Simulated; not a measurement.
## TlI (Pm-3m): elastic constants by finite strains

Level of theory: r²SCAN, all-electron LAPW, scalar-relativistic.

Cell and atoms were relaxed beforehand by PAW with this functional.

Command:

```sh
dft run input.yaml --threads 1 --pin off --max-ram 2560MiB --backend cpu --events-out ev --progress --plain --runs-dir out
```

Input file:

```yaml
crystal:
  lattice:
    - [4.24328829733, 0.0, 0.0]
    - [0.0, 4.24328829733, 0.0]
    - [0.0, 0.0, 4.24328829733]
  atoms:
    - { symbol: Tl, position: [0.0, 0.0, 0.0] }
    - { symbol: I, position: [0.5, 0.5, 0.5] }
kpoints:
  mp_grid: { grid: [6, 6, 6] }
scf:
  occupations: { method: fixed }
hamiltonian:
  xc: r2scan
  pseudopotentials: { kind: all_electron, lapw: { basis_error: 0.0005 } }
elastic:
  mode: relaxed_ion
  stencil: two_point
  amplitude: 0.008
```

Output:

```
Warning: RAYON_NUM_THREADS=1 ignored (pool sized by the plan → 1); use --threads N
LAPW: plane waves up to 6.207 Å⁻¹, error target 5.0e-4 eV per atom; small_component_spin mean_spin; I in spheres of 1.714 Å, 25 of its electrons in bands, Dirac shells []; Tl in spheres of 1.851 Å, 35 of its electrons in bands, ...
Engine: dft, aarch64-unknown-linux-gnu
Pseudopotentials: kind: all_electron
Pseudopotential: Tl, LAPW, valence charge 35, lapw/all_electron/scalar/gaussian/Tl, Koelling and Harmon's equation, gaussian nucleus
Pseudopotential: I, LAPW, valence charge 25, lapw/all_electron/scalar/gaussian/I, Koelling and Harmon's equation, gaussian nucleus
Functional definition: r2SCAN
  parameter k0 = 0.174
  parameter k1 = 0.065
  parameter a1 = 4.9479
  exchange = r2scan_x(k0 = k0, k1 = k1, a1 = a1)
  correlation = r2scan_c
davidson cushion auto → on  (no smearing: the cushion is to keep the highest requested band from converging to the state above it; pin scf.eigensolver.cushion to override)
Crystal: 2 atoms, lattice volume = 76.403 Å³
Basis set: ecut = 146.78095235729103 eV, 305 PW (Γ), exchange–correlation at level 3
[... 141 lines left out ...]
         0.000      0.000     -0.000      0.000      6.624      0.000
        -0.000      0.000     -0.000      0.000      0.000      6.624
  reference stress σ⁰ (GPa):     -0.028     -0.028     -0.028     -0.000      0.000     -0.000
  no Pulay correction (none for the plane-wave cutoff is built on LAPW): the batch's stresses and constants are at fixed plane waves
  C* (energy form; C + prestress term) asymmetry max|C*_kj − C*_jk| = 5.329e-15 GPa — a small one proves nothing (zero by symmetry where the batch's group is 432, −43m or m−3m); a large one is finite-difference/SCF noise where ...
  moduli (Voigt/Reuss/Hill, GPa): K = 20.18/20.18/20.18   G = 9.06/8.19/8.63   E = 22.65   ν = 0.313
  mechanically stable: yes (min eigenvalue of sym C = 6.62 GPa)
  where every solve meets its electron count the energy-path curvature estimates C_jj along a normal strain and C_jj − ¼(σ⁰_aa + σ⁰_bb) along a shear (ab), closely only under elastic.basis: deformed
  strain η (Voigt 11):  stress-route row diagonal C_11 = 37.13 GPa, energy-path curvature d²(F+E_count)/dδ²/Ω₀ = 37.12 GPa
         δ    σ_11 (GPa)             F (eV)   n_scf  n_hpsi   n_pw
    -8.000e-3      -0.3324     -744510.9392319      10   56656    320   relax 0 steps, max|allowed force component| 4.93e-32 eV/Å
     8.000e-3       0.2617     -744510.9394654      10   56579    320   relax 0 steps, max|allowed force component| 4.07e-31 eV/Å
  strain η (Voigt 23):  stress-route row diagonal C_44 = 6.62 GPa, energy-path curvature d²(F+E_count)/dδ²/Ω₀ = 6.64 GPa
         δ    σ_23 (GPa)             F (eV)   n_scf  n_hpsi   n_pw
    -8.000e-3      -0.0530     -744510.9398138      10   74976    320   relax 0 steps, max|allowed force component| 1.08e-30 eV/Å
     8.000e-3       0.0530     -744510.9398138      10   75013    320   relax 0 steps, max|allowed force component| 1.18e-30 eV/Å
```

Self-consistency was reached.

**Strained cells**

Elastic constants of a crystal by Kohn-Sham DFT: slopes of the stress over finite engineering strains of the given cell, Voigt indices, Cartesian axes as in the input; stress of each strained cell less that at rest, tension positive.

```
strain component  strain  stress xx (GPa)  stress yy (GPa)  stress zz (GPa)  stress yz (GPa)  stress xz (GPa)  stress xy (GPa)  relaxation steps
              xx  -0.008           -0.304          -0.0963          -0.0963                0                0                0                 0
              xx   0.008           0.2901           0.0909           0.0909                0                0                0                 0
              yz  -0.008          -0.0023          -0.0016          -0.0016           -0.053                0                0                 0
              yz   0.008          -0.0023          -0.0016          -0.0016            0.053                0                0                 0
```

Elastic constants:

```
Pressure at rest         : 0.028 GPa
Least elastic eigenvalue : 6.62 GPa
Elastically stable       : yes
```

```tsv
index	elastic (GPa)
11	37.13
12	11.7
44	6.62
```

Elastic moduli:

Hill averages of a grain aggregate, Debye temperature from the mean sound speed over directions.

```
Bulk modulus                     : 20.18 GPa
Shear modulus                    : 8.627 GPa
Young modulus                    : 22.65 GPa
Poisson ratio                    : 0.3129
Bulk over shear modulus          : 2.339
Elastic anisotropy index         : 0.5288
Least young modulus              : 17.91 GPa
Largest young modulus            : 31.53 GPa
Longitudinal sound speed         : 2098 m/s
Transverse sound speed           : 1095 m/s
Elastic debye temperature        : 107.3 K
Linear compressibility (x, y, z) : 16.52, 16.52, 16.52 1/TPa
Zener ratio                      : 0.5209
Cauchy pressure                  : 5.08 GPa
```

Known limits: no spin-orbit coupling on heavy atoms.

Time and hardware: 94 s on 1 thread of Arm Neoverse V2, with other jobs on the host, peak memory 0.48 GiB.
